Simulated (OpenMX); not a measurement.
YN:

```
CELL_PARAMETERS angstrom
0.00000 2.64799 2.64799
2.64799 0.00000 2.64799
2.64799 2.64799 0.00000
ATOMIC_POSITIONS crystal
Y 0.00642 0.00506 0.99128
N 0.24980 0.25793 0.24602
```

The cell comes from a database or a generator and needn't be the stable form of this composition.

The cell isn't the ideal one: atoms moved at random, drawn with an rms of 0.05 Å.

Base run:

* Program: OpenMX 3.8.5
* Functional: PBE
* Potentials or basis: OpenMX 2013 PBE set, Y8.0-s3p2d2, N6.0-s2p2d1, grid cutoff 400 Ry
* k mesh: 13 × 13 × 13
* Occupations: fermi-dirac, width 0.05 eV
* Spin: no spin polarisation

Its results: band gap on the k mesh 2.14 eV, direct; pressure -0.2 GPa; largest force 0.158 eV/Å.

The run is repeated on the same cell with these changes: k mesh from 13 × 13 × 13 to 5 × 5 × 5. What comes out?

Band gap on the k mesh 2.33 eV, indirect (least direct gap 2.36 eV); pressure -0.1 GPa; largest force 0.157 eV/Å.

Caveats: an odd mesh through Γ misses points on the zone boundary, where band edges often lie; the basis of atomic orbitals isn't converged, which shifts pressures, moduli and gaps.

Timing: of two timed runs behind this (PBE single point; inputs of 2 atoms), the shorter took 67 s of wall time and the longer 2.1 min, on one thread of Arm Neoverse V1. Launch command: `openmx YN.dat -nt 1 > YN.std`. The hosts were shared with other jobs, which can slow a run.
